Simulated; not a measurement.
**KAlP₄H₄O₁₄, one structure, two calculations**

Cell: a computed structure from the Materials Project (it need not be an observed phase).

Space group P-1 (No. 2); a = 4.9559, b = 7.5583, c = 7.8699 Å, α = 81.68°, β = 83.66°, γ = 73.92°.

| site | Wyckoff | site symmetry | x | y | z |
| --- | --- | --- | --- | --- | --- |
| K | 1a | -1 | 0.0000 | 0.0000 | 0.0000 |
| Al | 1c | -1 | 0.0000 | 0.5000 | 0.0000 |
| H3 | 2i | 1 | 0.1276 | 0.7823 | 0.4107 |
| H5 | 2i | 1 | 0.3138 | 0.9980 | 0.6215 |
| P7 | 2i | 1 | 0.4194 | 0.6047 | 0.2252 |
| P9 | 2i | 1 | 0.3131 | 0.2363 | 0.3160 |
| O11 | 2i | 1 | 0.1658 | 0.1647 | 0.4781 |
| O13 | 2i | 1 | 0.1617 | 0.2800 | 0.1512 |
| O15 | 2i | 1 | 0.2398 | 0.6281 | 0.0739 |
| O17 | 2i | 1 | 0.3790 | 0.4260 | 0.3539 |
| O19 | 2i | 1 | 0.2725 | 0.4116 | 0.8220 |
| O21 | 2i | 1 | 0.3075 | 0.7727 | 0.3320 |
| O23 | 2i | 1 | 0.3902 | 0.9025 | 0.7217 |

One atom of each set is listed.

First run. Level of theory: DFT, PBE, plane waves and PAW, scalar-relativistic, 420 eV cutoff, Γ-centred 5×3×3 k-points, Fermi–Dirac smearing 0.02 eV.

```
site  V_zz (10²¹ V/m²)     η
   K             -2.99  0.45
  Al              0.78  0.54
  H3              2.37  0.08
  H5              2.42  0.17
  P7              4.59  0.68
  P9              5.02  0.95
 O11              9.37  0.32
 O13             10.14  0.28
 O15             10.06  0.31
 O17             13.53  0.40
 O19             10.20  0.08
 O21             12.20  0.67
 O23             12.23  0.76
```

Second run. The same atoms and settings, except that the functional is r2SCAN and the cutoff is 500 eV.

Problem. What does the second run give?

Solution. 

| site | V_zz | η | change of V_zz |
| --- | --- | --- | --- |
| K | -3.13 | 0.45 | -0.14 |
| Al | 0.74 | 0.59 | -0.04 |
| H3 | 2.27 | 0.09 | -0.10 |
| H5 | 2.32 | 0.18 | -0.10 |
| P7 | 4.83 | 0.68 | +0.24 |
| P9 | 5.31 | 0.96 | +0.29 |
| O11 | 9.47 | 0.32 | +0.10 |
| O13 | 10.27 | 0.28 | +0.13 |
| O15 | 10.22 | 0.30 | +0.16 |
| O17 | 13.73 | 0.40 | +0.20 |
| O19 | 10.29 | 0.08 | +0.09 |
| O21 | 12.38 | 0.68 | +0.18 |
| O23 | 12.44 | 0.76 | +0.21 |

The largest change of V_zz is on P9, from 5.02 to 5.31. In per cent, |V_zz| changes by +5 on K, -5 on Al, -4 on H, +5 to +6 on P, +1 to +2 on O (all sites that start above 0.5).

For the first run: The largest force is 0.4 eV/Å, so the atoms aren't at the calculated equilibrium and relaxing them would move these values.
For the second run: At this cell the principal stresses reach 5 GPa in size with r2SCAN, which can matter for small gradients. The largest force is 0.5 eV/Å, so the atoms aren't at the calculated equilibrium and relaxing them would move these values. With these PAW files V_zz is typically within 2 to 3 % of all-electron values, but misses above 10 % occur on Al.

Of two timed runs behind this (inputs of 24 atoms), the shorter took 52 s of wall time and the longer 1.7 min, on one thread of Arm Neoverse V2. Launch command: `dft run input.yaml --threads 1 --pin off --max-ram 2560MiB --backend cpu --events-out ev --progress --plain --runs-dir out`. The hosts were shared, so the times are rough. The program was a development build.
